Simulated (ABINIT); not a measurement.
# NbRu3 (Pm-3m) in ABINIT: equation of state

Aim: energy against volume of NbRu3 in PBEsol, for its equilibrium volume and stiffness.

Program: ABINIT 10.8.3 (patched build). These are calculated values, not measurements. Logs are shortened: lines on timing, memory, paths and dates and some standing lists are left out, and cuts for length are marked. The log counts tension as positive stress, the text compression.

### Step 1. Starting point

The structure is cubic, space group Pm-3m (No. 221). The conventional cell has a = 3.885 Å, b = 3.885 Å, c = 3.885 Å, α = 90.00°, β = 90.00°, γ = 90.00°. Ru (site symmetry 4/mmm) is surrounded by 8 Ru at 2.75 Å and 4 Nb at 2.75 Å. Nb (site symmetry m-3m) has 12 Ru at 2.75 Å as nearest neighbours.

The cell comes from a database or a generator and needn't be the stable form of this composition.

### Step 2. Equation of state, PBEsol

run.abi

```
# Datasets: one volume each
ndtset 7
scalecart1 3*0.9795861087
scalecart2 3*0.9864848297
scalecart3 3*0.9932883884
scalecart4 3*1.0000000000
scalecart5 3*1.0066227096
scalecart6 3*1.0131594038
scalecart7 3*1.0196128224

# Pseudopotentials
pp_dirpath "./"
pseudos "Ru.upf, Nb.upf"

# Structure
acell 7.3417957349 7.3417957349 7.3417957349
rprim
     1.0000000000     0.0000000000     0.0000000000
     0.0000000000     1.0000000000     0.0000000000
     0.0000000000     0.0000000000     1.0000000000
ntypat 2
znucl 44 41
natom 4
typat 1 1 1 2
xred
     0.5000000000     0.0000000000     0.5000000000
     0.5000000000     0.5000000000     0.0000000000
     0.0000000000     0.5000000000     0.5000000000
     0.0000000000     0.0000000000     0.0000000000

# Plane-wave basis
ecut 1142.878222 eV

# k points
kptopt 1
ngkpt 7 7 7
nshiftk 1
shiftk 0.0 0.0 0.0

# Exchange and correlation
ixc -116133

# Bands and occupations
nband 37
occopt 3
tsmear 0.05 eV

# SCF cycle
nstep 100
tolvrs 1.0e-10

# Output
iomode 3
prtwf 0
prtden 0
prteig 0
prtebands 0
enunit 1
```

Potentials or basis: PseudoDojo NC SR PBEsol v0.4.1 standard.

Run with:

```bash
mpirun --bind-to none -np 4 abinit run.abi > log 2>&1
```

run.abo:

```text
.Version 10.8.3 of ABINIT
 DATASET    1 : space group Pm -3 m (#221); Bravais cP (primitive cubic)
================================================================================
 Values of the parameters that define the memory need for DATASET  1.
     intxc =       0    ionmov =       0      iscf =       7    lmnmax =       6
     lnmax =       6     mgfft =      45  mpssoang =       3    mqgrid =    3001
     natom =       4  nloc_mem =       1    nspden =       1   nspinor =       1
    nsppol =       1      nsym =      48    n1xccc =    2501    ntypat =       2
    occopt =       3   xclevel =       2
       mpw =        4861          nfft =       91125          nkpt =          20
================================================================================
================================================================================
[... 61 lines left out ...]
 DATASET    7 : space group Pm -3 m (#221); Bravais cP (primitive cubic)
================================================================================
 Values of the parameters that define the memory need for DATASET  7.
     intxc =       0    ionmov =       0      iscf =       7    lmnmax =       6
     lnmax =       6     mgfft =      45  mpssoang =       3    mqgrid =    3001
     natom =       4  nloc_mem =       1    nspden =       1   nspinor =       1
    nsppol =       1      nsym =      48    n1xccc =    2501    ntypat =       2
    occopt =       3   xclevel =       2
       mpw =        5487          nfft =       91125          nkpt =          20
================================================================================
================================================================================

--------------------------------------------------------------------------------
------------- Echo of variables that govern the present computation ------------
--------------------------------------------------------------------------------
 -outvars: echo values of preprocessed input variables --------
            acell      7.3417957349E+00  7.3417957349E+00  7.3417957349E+00 Bohr
              amu      1.01070000E+02  9.29063800E+01
             ecut      4.20000000E+01 Hartree
           enunit           1
              ixc     -116133
           jdtset        1    2    3    4    5    6    7
         kptrlatt        7    0    0      0    7    0      0    0    7
          kptrlen1     5.03434478E+01
          kptrlen2     5.06979908E+01
          kptrlen3     5.10476432E+01
          kptrlen4     5.13925701E+01
          kptrlen5     5.17329282E+01
          kptrlen6     5.20688657E+01
          kptrlen7     5.24005235E+01
            natom           4
            nband          37
           ndtset           7
            ngfft          45      45      45
             nkpt          20
            nstep         100
             nsym          48
           ntypat           2
           occopt           3
           prtden           0
        prtebands           0
           prteig           0
            prtwf           0
            rprim1     9.7958610870E-01  0.0000000000E+00  0.0000000000E+00
                       0.0000000000E+00  9.7958610870E-01  0.0000000000E+00
                       0.0000000000E+00  0.0000000000E+00  9.7958610870E-01
            rprim2     9.8648482970E-01  0.0000000000E+00  0.0000000000E+00
                       0.0000000000E+00  9.8648482970E-01  0.0000000000E+00
                       0.0000000000E+00  0.0000000000E+00  9.8648482970E-01
            rprim3     9.9328838840E-01  0.0000000000E+00  0.0000000000E+00
                       0.0000000000E+00  9.9328838840E-01  0.0000000000E+00
                       0.0000000000E+00  0.0000000000E+00  9.9328838840E-01
            rprim4     1.0000000000E+00  0.0000000000E+00  0.0000000000E+00
                       0.0000000000E+00  1.0000000000E+00  0.0000000000E+00
                       0.0000000000E+00  0.0000000000E+00  1.0000000000E+00
            rprim5     1.0066227096E+00  0.0000000000E+00  0.0000000000E+00
                       0.0000000000E+00  1.0066227096E+00  0.0000000000E+00
                       0.0000000000E+00  0.0000000000E+00  1.0066227096E+00
            rprim6     1.0131594038E+00  0.0000000000E+00  0.0000000000E+00
                       0.0000000000E+00  1.0131594038E+00  0.0000000000E+00
                       0.0000000000E+00  0.0000000000E+00  1.0131594038E+00
            rprim7     1.0196128224E+00  0.0000000000E+00  0.0000000000E+00
                       0.0000000000E+00  1.0196128224E+00  0.0000000000E+00
                       0.0000000000E+00  0.0000000000E+00  1.0196128224E+00
          spgroup         221
           tolvrs      1.00000000E-10
           tsmear      1.83746611E-03 Hartree
            typat      1  1  1  2
           xangst1     1.9029003770E+00  0.0000000000E+00  1.9029003770E+00
                       1.9029003770E+00  1.9029003770E+00  0.0000000000E+00
                       0.0000000000E+00  1.9029003770E+00  1.9029003770E+00
                       0.0000000000E+00  0.0000000000E+00  0.0000000000E+00
           xangst2     1.9163015254E+00  0.0000000000E+00  1.9163015254E+00
                       1.9163015254E+00  1.9163015254E+00  0.0000000000E+00
                       0.0000000000E+00  1.9163015254E+00  1.9163015254E+00
                       0.0000000000E+00  0.0000000000E+00  0.0000000000E+00
           xangst3     1.9295178157E+00  0.0000000000E+00  1.9295178157E+00
                       1.9295178157E+00  1.9295178157E+00  0.0000000000E+00
                       0.0000000000E+00  1.9295178157E+00  1.9295178157E+00
                       0.0000000000E+00  0.0000000000E+00  0.0000000000E+00
           xangst4     1.9425554937E+00  0.0000000000E+00  1.9425554937E+00
                       1.9425554937E+00  1.9425554937E+00  0.0000000000E+00
                       0.0000000000E+00  1.9425554937E+00  1.9425554937E+00
                       0.0000000000E+00  0.0000000000E+00  0.0000000000E+00
           xangst5     1.9554204746E+00  0.0000000000E+00  1.9554204746E+00
                       1.9554204746E+00  1.9554204746E+00  0.0000000000E+00
                       0.0000000000E+00  1.9554204746E+00  1.9554204746E+00
                       0.0000000000E+00  0.0000000000E+00  0.0000000000E+00
           xangst6     1.9681183658E+00  0.0000000000E+00  1.9681183658E+00
                       1.9681183658E+00  1.9681183658E+00  0.0000000000E+00
[... 16 lines left out ...]
                       0.0000000000E+00  3.6462602267E+00  3.6462602267E+00
                       0.0000000000E+00  0.0000000000E+00  0.0000000000E+00
            xcart4     3.6708978674E+00  0.0000000000E+00  3.6708978674E+00
                       3.6708978674E+00  3.6708978674E+00  0.0000000000E+00
                       0.0000000000E+00  3.6708978674E+00  3.6708978674E+00
                       0.0000000000E+00  0.0000000000E+00  0.0000000000E+00
            xcart5     3.6952091580E+00  0.0000000000E+00  3.6952091580E+00
                       3.6952091580E+00  3.6952091580E+00  0.0000000000E+00
                       0.0000000000E+00  3.6952091580E+00  3.6952091580E+00
                       0.0000000000E+00  0.0000000000E+00  0.0000000000E+00
            xcart6     3.7192046948E+00  0.0000000000E+00  3.7192046948E+00
                       3.7192046948E+00  3.7192046948E+00  0.0000000000E+00
                       0.0000000000E+00  3.7192046948E+00  3.7192046948E+00
                       0.0000000000E+00  0.0000000000E+00  0.0000000000E+00
            xcart7     3.7428945354E+00  0.0000000000E+00  3.7428945354E+00
                       3.7428945354E+00  3.7428945354E+00  0.0000000000E+00
                       0.0000000000E+00  3.7428945354E+00  3.7428945354E+00
                       0.0000000000E+00  0.0000000000E+00  0.0000000000E+00
             xred      5.0000000000E-01  0.0000000000E+00  5.0000000000E-01
                       5.0000000000E-01  5.0000000000E-01  0.0000000000E+00
                       0.0000000000E+00  5.0000000000E-01  5.0000000000E-01
                       0.0000000000E+00  0.0000000000E+00  0.0000000000E+00
            znucl       44.00000   41.00000

================================================================================

 chkinp: Checking input parameters for consistency, jdtset=   1.

 chkinp: Checking input parameters for consistency, jdtset=   2.

 chkinp: Checking input parameters for consistency, jdtset=   3.

 chkinp: Checking input parameters for consistency, jdtset=   4.
[... 18 lines left out ...]
 Real(R)+Recip(G) space primitive vectors, cartesian coordinates (Bohr,Bohr^-1):
 R(1)=  7.1919211  0.0000000  0.0000000  G(1)=  0.1390449  0.0000000  0.0000000
 R(2)=  0.0000000  7.1919211  0.0000000  G(2)=  0.0000000  0.1390449  0.0000000
 R(3)=  0.0000000  0.0000000  7.1919211  G(3)=  0.0000000  0.0000000  0.1390449
 Unit cell volume ucvol=  3.7199298E+02 bohr^3
 Angles (23,13,12)=  9.00000000E+01  9.00000000E+01  9.00000000E+01 degrees

 getcut: wavevector=  0.0000  0.0000  0.0000  ngfft=  45  45  45
         ecut(hartree)=     42.000   => boxcut(ratio)=   2.09709

--- Pseudopotential description ------------------------------------------------
- pspini: atom type   1  psp file is ./Ru.upf
12 -116133 2 -1 1584                          pspcod,pspxc,lmax,lloc,mmax
     nproj     2     2     2

- pspini: atom type   2  psp file is ./Nb.upf
12 -116133 2 -1 1660                          pspcod,pspxc,lmax,lloc,mmax
     nproj     2     2     2

   4.66035130E+03                                ecore*ucvol(ha*bohr**3)
--------------------------------------------------------------------------------

================================================================================

--- !BeginCycle
iteration_state: {dtset: 1, }
solver: {iscf: 7, nstep: 100, nline: 4, wfoptalg: 0, }
tolerances: {tolvrs: 1.00E-10, }
...

     iter   Etot(hartree)      deltaE(h)  residm     vres2
 ETOT  1  -364.97502499835    -3.650E+02 2.217E-01 4.978E+02
 ETOT  2  -364.70903144059     2.660E-01 7.465E-02 3.874E+03
 ETOT  3  -365.33063110751    -6.216E-01 6.566E-03 6.933E+01
 ETOT  4  -365.34098101927    -1.035E-02 1.071E-02 5.300E+00
 ETOT  5  -365.34177454013    -7.935E-04 4.441E-03 1.173E-01
 ETOT  6  -365.34179716212    -2.262E-05 3.809E-03 1.944E-03
 ETOT  7  -365.34179791264    -7.505E-07 1.296E-03 9.535E-04
 ETOT  8  -365.34179812490    -2.123E-07 1.784E-03 2.981E-06
 ETOT  9  -365.34179813261    -7.716E-09 1.185E-03 9.467E-07
 ETOT 10  -365.34179813370    -1.092E-09 1.335E-03 1.180E-08
 ETOT 11  -365.34179813384    -1.374E-10 8.531E-04 1.147E-09
[... 1104 lines left out ...]
 Cartesian components of stress tensor (hartree/bohr^3)
  sigma(1 1)=  6.92626687E-04  sigma(3 2)=  0.00000000E+00
  sigma(2 2)=  6.92626687E-04  sigma(3 1)=  0.00000000E+00
  sigma(3 3)=  6.92626687E-04  sigma(2 1)=  0.00000000E+00

-Cartesian components of stress tensor (GPa)         [Pressure= -2.0378E+01 GPa]
- sigma(1 1)=  2.03777807E+01  sigma(3 2)=  0.00000000E+00
- sigma(2 2)=  2.03777807E+01  sigma(3 1)=  0.00000000E+00
- sigma(3 3)=  2.03777807E+01  sigma(2 1)=  0.00000000E+00

== END DATASET(S) ==============================================================
================================================================================

 -outvars: echo values of variables after computation  --------
            acell      7.3417957349E+00  7.3417957349E+00  7.3417957349E+00 Bohr
           etotal1    -3.6534179813E+02
           etotal2    -3.6534402455E+02
           etotal3    -3.6534447532E+02
           etotal4    -3.6534333796E+02
           etotal5    -3.6534078343E+02
           etotal6    -3.6533696299E+02
           etotal7    -3.6533201686E+02
            fcart1    -0.0000000000E+00 -0.0000000000E+00 -0.0000000000E+00
                      -0.0000000000E+00 -0.0000000000E+00 -0.0000000000E+00
                      -0.0000000000E+00 -0.0000000000E+00 -0.0000000000E+00
                      -0.0000000000E+00 -0.0000000000E+00 -0.0000000000E+00
            fcart2    -0.0000000000E+00 -0.0000000000E+00 -0.0000000000E+00
                      -0.0000000000E+00 -0.0000000000E+00 -0.0000000000E+00
                      -0.0000000000E+00 -0.0000000000E+00 -0.0000000000E+00
                      -0.0000000000E+00 -0.0000000000E+00 -0.0000000000E+00
            fcart3    -0.0000000000E+00 -0.0000000000E+00 -0.0000000000E+00
                      -0.0000000000E+00 -0.0000000000E+00 -0.0000000000E+00
                      -0.0000000000E+00 -0.0000000000E+00 -0.0000000000E+00
                      -0.0000000000E+00 -0.0000000000E+00 -0.0000000000E+00
            fcart4    -0.0000000000E+00 -0.0000000000E+00 -0.0000000000E+00
                      -0.0000000000E+00 -0.0000000000E+00 -0.0000000000E+00
                      -0.0000000000E+00 -0.0000000000E+00 -0.0000000000E+00
[... 58 lines left out ...]
                       0.0000000000E+00  1.9295178157E+00  1.9295178157E+00
                       0.0000000000E+00  0.0000000000E+00  0.0000000000E+00
           xangst4     1.9425554937E+00  0.0000000000E+00  1.9425554937E+00
                       1.9425554937E+00  1.9425554937E+00  0.0000000000E+00
                       0.0000000000E+00  1.9425554937E+00  1.9425554937E+00
                       0.0000000000E+00  0.0000000000E+00  0.0000000000E+00
           xangst5     1.9554204746E+00  0.0000000000E+00  1.9554204746E+00
                       1.9554204746E+00  1.9554204746E+00  0.0000000000E+00
                       0.0000000000E+00  1.9554204746E+00  1.9554204746E+00
                       0.0000000000E+00  0.0000000000E+00  0.0000000000E+00
           xangst6     1.9681183658E+00  0.0000000000E+00  1.9681183658E+00
                       1.9681183658E+00  1.9681183658E+00  0.0000000000E+00
                       0.0000000000E+00  1.9681183658E+00  1.9681183658E+00
                       0.0000000000E+00  0.0000000000E+00  0.0000000000E+00
           xangst7     1.9806544896E+00  0.0000000000E+00  1.9806544896E+00
                       1.9806544896E+00  1.9806544896E+00  0.0000000000E+00
                       0.0000000000E+00  1.9806544896E+00  1.9806544896E+00
                       0.0000000000E+00  0.0000000000E+00  0.0000000000E+00
             xred      5.0000000000E-01  0.0000000000E+00  5.0000000000E-01
                       5.0000000000E-01  5.0000000000E-01  0.0000000000E+00
                       0.0000000000E+00  5.0000000000E-01  5.0000000000E-01
                       0.0000000000E+00  0.0000000000E+00  0.0000000000E+00
 Calculation completed.
```

It took 4.8 min on 4 MPI ranks of Arm Neoverse V2, shared host; peak memory 0.48 GiB.

What came out:

* Equilibrium volume: 14.30 Å³/atom
* Bulk modulus: 295 GPa
* Pressure derivative of the bulk modulus: 4.5

Energy against volume, from the lowest point:
```csv
volume (Å³/atom),energy (meV/atom)
13.781,18.21
14.074,3.07
14.367,0.00
14.661,7.74
14.954,25.12
15.247,51.11
15.540,84.75
```

Caveat: pressures at fixed basis lie under the slope of the energies.
